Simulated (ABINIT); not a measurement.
A run of ABINIT 10.8.3 (patched build):

The input run.abi:

```
# Datasets
ndtset 3

# Pseudopotentials
pp_dirpath "./"
pseudos "Sc.upf, F.upf"

# Structure
acell 3*1.0
rprim
     7.5824315888     0.0000000000     0.0000000000
     0.0000000000     7.5824315888     0.0000000000
     0.0000000000     0.0000000000     7.5824315888
ntypat 2
znucl 21 9
natom 4
typat 1 2 2 2
xred
            0.0            0.0            0.0
            0.0            0.0            1/2
            0.0            1/2            0.0
            1/2            0.0            0.0

# Plane-wave basis
ecut 979.609905 eV

# k points
kptopt 1
ngkpt 4 4 4
nshiftk 1
shiftk 0.11 0.21 0.31
chksymbreak 0
istwfk *1

# Exchange and correlation
ixc 11

# Bands and occupations
occopt 1

# SCF cycle
nstep 80
diemac 6.0

# Output
iomode 3
prteig 0
prtebands 0

# Dataset 1: ground state
nband1 16
tolvrs1 1.0e-12
prtden1 1
prtwf1 0
ngkpt1 4 4 4
nshiftk1 1
shiftk1 0.0 0.0 0.0

# Dataset 2: empty bands at fixed density
iscf2 -2
getden2 1
nband2 26
nbdbuf2 4
tolwfr2 1.0e-12
nstep2 120
prtden2 0

# Dataset 3: Bethe-Salpeter equation, Tamm-Dancoff
optdriver3 99
getwfk3 2
getden3 1
bs_calctype3 1
mbpt_sciss3 0.5 eV
bs_exchange_term3 1
bs_coulomb_term3 21
mdf_epsinf3 2.22
bs_coupling3 0
bs_algorithm3 2
bs_haydock_niter3 200
bs_haydock_tol3 0.02 0.0
bs_loband3 13
nband3 20
ecutwfn3 25.0
ecuteps3 3.0
bs_freq_mesh3 0.0 16.0 0.05 eV
zcut3 0.1 eV
inclvkb3 2
```

Potentials or basis: PseudoDojo NC SR PBE v0.4.1 standard.

Run with:

```console
$ abinit run.abi > log 2>&1
```

Hardware: 1 thread of Arm Neoverse V1, on a shared host.

Q: Estimate the wall time of this run.

A: Wall time 4.8 min on 1 thread of Arm Neoverse V1 (shared host), peak memory 0.85 GiB. Counts: scf iterations 16, mpi ranks 1, k points 10, bands 16, plane waves 4632.
